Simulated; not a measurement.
# NbC (Niobocarbide) (Fm-3m): reference runs

How does NbC (Niobocarbide) come out in PBE? The cell is run as given and disturbed.

Everything below comes from runs of the program. Logs are shortened: lines on timing, memory, paths and dates and some standing lists are left out, and cuts for length are marked.

### Step 1. Starting point

It takes space group Fm-3m (No. 225, cubic). The conventional cell has a = 4.469 Å, b = 4.469 Å, c = 4.469 Å, α = 90.00°, β = 90.00°, γ = 90.00°. Nb (site symmetry m-3m) has 6 C at 2.23 Å as nearest neighbours. C (site symmetry m-3m) is surrounded by 6 Nb at 2.23 Å.

### Step 2. Single point, PBE

Input file input.yaml:

```yaml
crystal:
  lattice:
    - [0.0, 2.23455, 2.23455]
    - [2.23455, 0.0, 2.23455]
    - [2.23455, 2.23455, 0.0]
  atoms:
    - { symbol: Nb, position: [0.0, 0.0, 0.0] }
    - { symbol: C, position: [0.5, 0.5, 0.5] }
hamiltonian:
  xc: pbe
  pseudopotentials: { kind: paw }
kpoints:
  mp_grid: { grid: [10, 10, 10] }
scf:
  occupations: { method: fermi_dirac, width: 0.05 }
output:
  forces: true
  stress: true
  eigenvalues: true
```

Potentials or basis: built-in PAW.

Started as:

```
$ dft run input.yaml --threads 1 --pin off --max-ram 2560MiB --backend cpu --events-out ev --progress --plain --runs-dir out
```

The log of the run:

```text
Warning: RAYON_NUM_THREADS=1 ignored (pool sized by the plan → 1); use --threads N
Engine: dft, aarch64-unknown-linux-gnu
Pseudopotentials: kind: paw
Pseudopotential: Nb, paw, valence charge 13, recommended cutoff 420 eV (normal), Nb.paw
Pseudopotential: C, paw, valence charge 4, recommended cutoff 420 eV (normal), C.paw
Functional definition: PBE
  parameter kappa = 0.804
  parameter beta = 0.06672455060314922
  exchange = pbe_x(kappa = kappa, mu = beta*pi^2/3)
  correlation = pbe_c(beta = beta)
Crystal: 2 atoms, lattice volume = 22.315 Å³
Basis set: ecut = 420 eV, 411 PW (Γ), exchange–correlation on 48×48×48 points (8 copies of the dense FFT grid, shifted against one another)
Bands: 13, of which v1, the nominal top of the filled ones, is band 9 counted from 1 (8 counted from 0)
Symmetry: 48 space group operations
Space group: Fm-3m (ITA 225), of the structure as read, at distance tolerance 2.8e-5 Å
k-points: 47 of 1000
Non-local potential: Nb, projectors of the file, l = 0: 3, l = 1: 2, l = 2: 2, l = 3: 1
Non-local potential: C, projectors of the file, l = 0: 2, l = 1: 2, l = 2: 1
PAW form: soft (Blöchl's): semilocal exchange-correlation on the pseudo side does not see the compensation charge
PAW one-centre angular grid: Nb, 590 points (default); XC on 64 Gauss nodes
PAW one-centre angular grid: C, 110 points (default); XC on 64 Gauss nodes
Initial density: superposition of atomic densities (neutral atoms: chi_scale 0, normalization atom), corrected by the library's trained network
Initial wavefunctions: pseudopotential atomic-orbital guess
Functional: x = pbe(κ = 0.804, μ = 0.2195149727645171), c = pbe(β = 0.06672455060314922)
SCF iter   1: F=—  HF=-4804.327242 eV  |F-HF|=—  |Δ(HF+E_count)|=         —  Δρ=4.71e-3  dr2=6.25e-3  ethr=1.77e-3  ⟨swp⟩=5.2  Hψ=3189  notcnv=0
preconditioner: auto → none  [insulator: Δε(μ)=0.313 eV  Ē_g=9.395 eV  σ=0.050 eV  W_gap=0.90  n_scr=8 (ndim 8)  ℏωp=23.6 eV  f_vac=0.000  D(μ)=0.26/eV (n_scr^D=0)  ε∞_Penn≈7.3]
SCF iter   2: F=—  HF=-4804.326051 eV  |F-HF|=—  |Δ(HF+E_count)|=   1.19e-3  Δρ=2.05e-3  dr2=1.13e-3  ethr=3.68e-5  ⟨swp⟩=1.5  Hψ=1042  notcnv=0
SCF iter   3: F=—  HF=-4804.325855 eV  |F-HF|=—  |Δ(HF+E_count)|=   1.97e-4  Δρ=1.62e-4  dr2=3.46e-6  ethr=6.67e-6  ⟨swp⟩=2.1  Hψ=720  notcnv=0
SCF iter   4: F=—  HF=-4804.325854 eV  |F-HF|=—  |Δ(HF+E_count)|=   6.44e-7  Δρ=4.05e-5  dr2=2.67e-7  ethr=2.04e-8  ⟨swp⟩=2.6  Hψ=982  notcnv=0
iter 5 did not close the SCF: its close was put off for the readings that it lacked (scf_convergence_deferred on its scf_iter line)
SCF iter   5: F=-4804.325854 eV  HF=-4804.325854 eV  |F-HF|=2.21e-9  |Δ(HF+E_count)|=   7.03e-8  Δρ=1.06e-5  dr2=1.26e-8  ethr=1.57e-9  ⟨swp⟩=3.0  Hψ=1015  notcnv=0
SCF iter   6: F=-4804.325854 eV  HF=-4804.325854 eV  |F-HF|=5.58e-10  |Δ(HF+E_count)|=   7.24e-9  Δρ=2.08e-6  dr2=8.14e-10  ethr=7.43e-11  ⟨swp⟩=2.5  Hψ=1982  notcnv=0
SCF 1 converged in 6 iterations: F = -4804.325854 eV  dr2 = 8.14e-10
SCF converged after 6 iterations
Free energy (F): -4804.325854 eV
Harris-Foulkes:  -4804.325854 eV  (|F-HF|=5.58e-10)
Internal energy: -4804.323019 eV  (E = F + TS)
E sigma→0 (E₀):  -4804.324436 eV
Entropy (-TS):   -0.002835 eV (-1.418 meV/atom)
Fermi energy:    18.735386 eV
--- Per-component energies (eV) ---
  E_band       = -32.834438
  E_kinetic    = 484.754047
  E_local      = -700.302059  (includes V_loc(G=0)·N_el)
  E_nonlocal   = 143.774517
  E_hartree    = 213.103317
  E_xc         = -225.269811
  E_vxc        = -274.790481  (∫ρ·V_xc dr)
  E_paw        = -3171.333385  (= ΣΔE_a)
  E_vpaw       = -112.477202  (= ΣTr[D̂ρ^β])
  E_aug_tail   = 0.000013  (compensation charges beyond the density's cutoff)
  E_ewald      = -1549.049658
  E_smearing   = -0.002835  (= −TS)
  E_closure    = 0.000000  (closes the sum)
  Σ components = -4804.325854   (vs F -4804.325854, Δ=0.00e0)
--- Forces (eV/Å), atoms counted from 1 ---
  atom   1  Nb    -0.00000000    -0.00000000    -0.00000000
  atom   2  C      0.00000000     0.00000000     0.00000000
  max |Σ_I F_I| component: 2.17e-30 eV/Å
--- Stress (GPa, compression-positive) ---
        3.178939      -0.000000       0.000000
        0.000000       3.178939      -0.000000
       -0.000000      -0.000000       3.178939
  P = ⅓ Tr σ = 3.1789 GPa (31.789 kbar)
--- Band table (eV; the first three rows and the last of 47) ---
  k-point 0: bands = ["-36.9349", "-12.6553", "-12.6553", "-12.6553", "5.3668", "17.4902", "17.4902", "17.4902", "18.5790", "18.5790", "18.5790", "19.1546", "19.1546"]
  k-point 1: bands = ["-36.9247", "-12.7408", "-12.6633", "-12.6633", "5.6180", "16.5163", "16.8766", "16.8766", "17.9853", "17.9853", "19.0784", "20.8598", "20.8598"]
  k-point 2: bands = ["-36.8980", "-12.9593", "-12.6839", "-12.6839", "6.3147", "14.9379", "15.5415", "15.5415", "18.5803", "18.5803", "19.6427", "23.0191", "23.0191"]
  k-point 46: bands = ["-36.7916", "-13.2406", "-13.1015", "-12.9575", "7.4148", "14.3762", "14.4133", "14.5271", "19.5639", "21.0263", "22.0410", "23.5582", "24.5384"]
```

Run time: 1.1 s. Hardware: 1 thread of Arm Neoverse V1, shared host; peak memory 0.27 GiB.

What came out:

- Free energy: -4804.3259 eV
- Pressure: 3.2 GPa
- Band gap on the k mesh: none (metal or under the smearing width)

Levels at points of the mesh, in eV from the Fermi level:
| k point | band 7 | band 8 | band 9 | band 10 | band 11 | band 12 |
| --- | --- | --- | --- | --- | --- | --- |
| (0.00, 0.00, 0.00) | -1.25 | -1.25 | -0.16 | -0.16 | -0.16 | 0.42 |
| (0.00, 0.00, -0.50) | -5.06 | -5.06 | 2.20 | 2.20 | 3.63 | 5.84 |
| (0.00, -0.50, -0.50) | -3.78 | -1.24 | -1.24 | 2.05 | 3.30 | 3.30 |

### Step 3. Single point, PBE (atoms moved at random, drawn with an rms of 0.05 Å)

input.yaml: that of step 2 with these lines changed.

```diff
@@ -6,4 +6,4 @@
   atoms:
-    - { symbol: Nb, position: [0.0, 0.0, 0.0] }
-    - { symbol: C, position: [0.5, 0.5, 0.5] }
+    - { symbol: Nb, position: [-0.004261, 0.000331, 0.00776] }
+    - { symbol: C, position: [0.509175, 0.516459, 0.48787] }
 hamiltonian:
```

Potentials or basis: built-in PAW.

Started as:

```
$ dft run input.yaml --threads 1 --pin off --max-ram 2560MiB --backend cpu --events-out ev --progress --plain --runs-dir out
```

The log of the run:

```text
Warning: RAYON_NUM_THREADS=1 ignored (pool sized by the plan → 1); use --threads N
[... 9 set-up lines as earlier in the session ...]
Crystal: 2 atoms, lattice volume = 22.315 Å³
Basis set: ecut = 420 eV, 411 PW (Γ), exchange–correlation on 48×48×48 points (8 copies of the dense FFT grid, shifted against one another)
Bands: 13, of which v1, the nominal top of the filled ones, is band 9 counted from 1 (8 counted from 0)
Symmetry: 1 space group operations
Space group: P1 (ITA 1), of the structure as read, at distance tolerance 2.8e-5 Å
k-points: 504 of 1000 (time reversal used)
[... 8 set-up lines as earlier in the session ...]
SCF iter   1: F=—  HF=-4804.300916 eV  |F-HF|=—  |Δ(HF+E_count)|=         —  Δρ=4.30e-3  dr2=5.01e-3  ethr=1.77e-3  ⟨swp⟩=5.1  Hψ=34372  notcnv=0
preconditioner: auto → none  [insulator: Δε(μ)=0.176 eV  Ē_g=9.393 eV  σ=0.050 eV  W_gap=0.53  n_scr=8 (ndim 8)  ℏωp=23.6 eV  f_vac=0.000  D(μ)=0.27/eV (n_scr^D=0)  ε∞_Penn≈7.3]
SCF iter   2: F=—  HF=-4804.299885 eV  |F-HF|=—  |Δ(HF+E_count)|=   1.03e-3  Δρ=1.91e-3  dr2=9.34e-4  ethr=2.95e-5  ⟨swp⟩=1.4  Hψ=11130  notcnv=0
SCF iter   3: F=—  HF=-4804.299743 eV  |F-HF|=—  |Δ(HF+E_count)|=   1.42e-4  Δρ=1.77e-4  dr2=4.85e-6  ethr=5.49e-6  ⟨swp⟩=2.1  Hψ=7798  notcnv=0
SCF iter   4: F=—  HF=-4804.299743 eV  |F-HF|=—  |Δ(HF+E_count)|=   2.70e-7  Δρ=5.02e-5  dr2=3.82e-7  ethr=2.85e-8  ⟨swp⟩=2.1  Hψ=10008  notcnv=0
iter 5 did not close the SCF: its close was put off for the readings that it lacked (scf_convergence_deferred on its scf_iter line)
SCF iter   5: F=-4804.299743 eV  HF=-4804.299743 eV  |F-HF|=7.17e-9  |Δ(HF+E_count)|=   3.28e-9  Δρ=1.07e-5  dr2=8.95e-9  ethr=2.25e-9  ⟨swp⟩=2.6  Hψ=9858  notcnv=0
SCF iter   6: F=-4804.299743 eV  HF=-4804.299743 eV  |F-HF|=3.17e-10  |Δ(HF+E_count)|=   9.49e-9  Δρ=2.33e-6  dr2=6.41e-10  ethr=5.26e-11  ⟨swp⟩=1.8  Hψ=20774  notcnv=0
SCF 1 converged in 6 iterations: F = -4804.299743 eV  dr2 = 6.41e-10
SCF converged after 6 iterations
Free energy (F): -4804.299743 eV
Harris-Foulkes:  -4804.299743 eV  (|F-HF|=3.17e-10)
Internal energy: -4804.296850 eV  (E = F + TS)
E sigma→0 (E₀):  -4804.298296 eV
Entropy (-TS):   -0.002893 eV (-1.446 meV/atom)
Fermi energy:    18.743909 eV
--- Per-component energies (eV) ---
  E_band       = -32.814327
  E_kinetic    = 484.891032
  E_local      = -701.084256  (includes V_loc(G=0)·N_el)
  E_nonlocal   = 143.830857
  E_hartree    = 213.440312
  E_xc         = -225.297627
  E_vxc        = -274.826640  (∫ρ·V_xc dr)
  E_paw        = -3171.354503  (= ΣΔE_a)
  E_vpaw       = -112.506457  (= ΣTr[D̂ρ^β])
  E_aug_tail   = 0.000013  (compensation charges beyond the density's cutoff)
  E_ewald      = -1548.722678
  E_smearing   = -0.002893  (= −TS)
  E_closure    = 0.000000  (closes the sum)
  Σ components = -4804.299743   (vs F -4804.299743, Δ=0.00e0)
--- Forces (eV/Å), atoms counted from 1 ---
  atom   1  Nb    -0.09194202    -0.15842793     0.74842259
  atom   2  C      0.09194171     0.15842781    -0.74841961
  max |Σ_I F_I| component: 2.97e-6 eV/Å
--- Stress (GPa, compression-positive) ---
        3.195796      -0.008888       0.002932
       -0.008888       3.257673       0.003048
        0.002932       0.003048       4.968732
  P = ⅓ Tr σ = 3.8074 GPa (38.074 kbar)
--- Band table (eV; the first three rows and the last of 504) ---
  k-point 0: bands = ["-36.9282", "-12.6555", "-12.6480", "-12.6478", "5.3693", "17.3221", "17.3347", "17.4947", "18.1853", "18.7091", "18.7598", "19.2004", "19.5846"]
  k-point 1: bands = ["-36.9180", "-12.7363", "-12.6607", "-12.6559", "5.6201", "16.3824", "16.7893", "16.9123", "17.9522", "18.0514", "19.1125", "20.9010", "21.0072"]
  k-point 2: bands = ["-36.8913", "-12.9547", "-12.6816", "-12.6767", "6.3158", "14.8714", "15.5195", "15.5688", "18.5665", "18.5911", "19.6534", "23.0456", "23.1064"]
  k-point 503: bands = ["-36.8205", "-13.4953", "-12.7352", "-12.7305", "9.0168", "11.2514", "13.6830", "13.6961", "20.9259", "20.9391", "22.3646", "24.5043", "27.6263"]
```

Wall time 13 s (1 thread of Arm Neoverse V1, shared host); peak memory 0.44 GiB.

What came out:

```yaml
Free_energy: -4804.2997 eV
Pressure: 3.8 GPa
Largest_force: 0.771 eV/Å
Band_gap_on_the_k_mesh: none (metal or under the smearing width)
```

Forces on the atoms (eV/Å):
```
Nb  -0.092 -0.158  0.748
C    0.092  0.158 -0.748
```

Levels at points of the mesh, in eV from the Fermi level:
```tsv
k point	band 6	band 7	band 8	band 9	band 10	band 11
(0.00, 0.00, 0.00)	-1.42	-1.41	-1.25	-0.56	-0.03	0.02
(0.00, 0.00, -0.50)	-7.49	-5.07	-5.07	2.19	2.20	3.63
(0.00, -0.50, 0.00)	-7.49	-5.07	-5.06	2.18	2.20	3.62
(0.00, -0.50, -0.50)	-4.20	-3.79	-1.29	-1.16	2.10	3.29
(-0.50, 0.00, 0.00)	-7.49	-5.06	-5.05	2.18	2.20	3.62
(-0.50, 0.00, -0.50)	-4.19	-3.79	-1.29	-1.16	2.10	3.29
(-0.50, -0.50, 0.00)	-4.12	-3.77	-1.26	-1.25	2.06	3.29
(-0.50, -0.50, -0.50)	-7.49	-5.06	-5.05	2.18	2.20	3.62
```
